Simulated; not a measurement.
**Calculated coordination and ¹⁴N quadrupole coupling for PbCN2**

Cell: a computed structure from the Materials Project (it need not be an observed phase), atoms as given.

```xyz
16
Lattice="5.5437 0.0000 0.0000 0.0000 3.8614 0.0000 0.0000 0.0000 12.0141" Properties=species:S:1:pos:R:3 pbc="T T T"
Pb    4.9147    0.9654    1.6121
Pb    0.6290    2.8961   10.4020
Pb    2.1429    0.9654    4.3949
Pb    3.4009    2.8961    7.6192
C     3.4295    0.9654   10.8192
C     2.1142    2.8961    1.1949
C     0.6577    0.9654    7.2019
C     4.8861    2.8961    4.8122
N     3.7352    2.8961    5.2847
N     1.8086    0.9654    6.7294
N     0.9633    2.8961    0.7224
N     4.5804    0.9654   11.2917
N     0.4447    2.8961    4.2932
N     5.0990    0.9654    7.7210
N     3.2166    2.8961    1.7139
N     2.3272    0.9654   10.3002
```

Sites (sets of like atoms) are named by element and the number of their first atom in this list.

Method: Kohn–Sham DFT, r2SCAN, plane waves and PAW, scalar-relativistic, 500 eV cutoff, Γ-centred 5×7×3 k-points, Fermi–Dirac smearing 0.02 eV.

Q(¹⁴N) = 20.44 mb.

Problem. Order the N environments from the weakest to the strongest quadrupole coupling.
A. N13: 1 C at 1.22 Å; also 2 Pb at 2.57 Å
B. N9: 1 C at 1.24 Å; also 3 Pb at 2.36–2.66 Å

Solution. A (0.225 MHz, η = 0.30), B (0.889 MHz, η = 0.38).

At N9 V_zz points along its bond to C (within 10°). Like point charges on the first shell alone (each adding as 1/d³) would put N13 above N9: the covalent part of each bond and the atoms beyond the first shell count as well.

Run time: the run behind this (16 atoms in its input) took 41 s of wall time on one thread of Intel Xeon 6975P-C (Granite Rapids), with a peak memory of 1.2 GiB. The command was `dft run input.yaml --threads 1 --pin off --max-ram 3072MiB --backend cpu --events-out ev --progress --plain --runs-dir out`. The host was shared with other jobs. The program was a development build.
